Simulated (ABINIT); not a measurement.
## AlP in ABINIT: the effect of dispersion

Crystal: AlP.

```xyz
2
Lattice="0.0000 2.7255 2.7255 2.7255 0.0000 2.7255 2.7255 2.7255 0.0000" Properties=species:S:1:pos:R:3 pbc="T T T"
P     4.0882    4.0882    4.0882
Al    0.0000    0.0000    0.0000
```

Alike in all runs:

```yaml
Program: ABINIT 10.8.3 (patched build)
Task: equation of state
Functional: PBE
Potentials_or_basis: JTH PAW PBE v2.0
Cutoff: 544 eV
k_mesh: 8 × 8 × 8
Occupations: fermi-dirac, width 0.05 eV
Spin: no spin polarisation
```

```csv
dispersion,V0 of scaled cells (Å³/atom),B0 (GPa)
none,20.89,83
D3,?,?
D3(BJ),20.27,89
D2,20.15,89
```

Problem. What does the run with dispersion D3 give?

Solution. V0 of scaled cells 20.56 Å³/atom; B0 86 GPa.

Caveats: pressures at fixed basis lie under the slope of the energies.

Cost: 4 timed runs behind this (inputs of 2 atoms) took 51 to 53 s of wall time each, on one thread of Arm Neoverse V1. The hosts were shared with other jobs, which can slow a run.
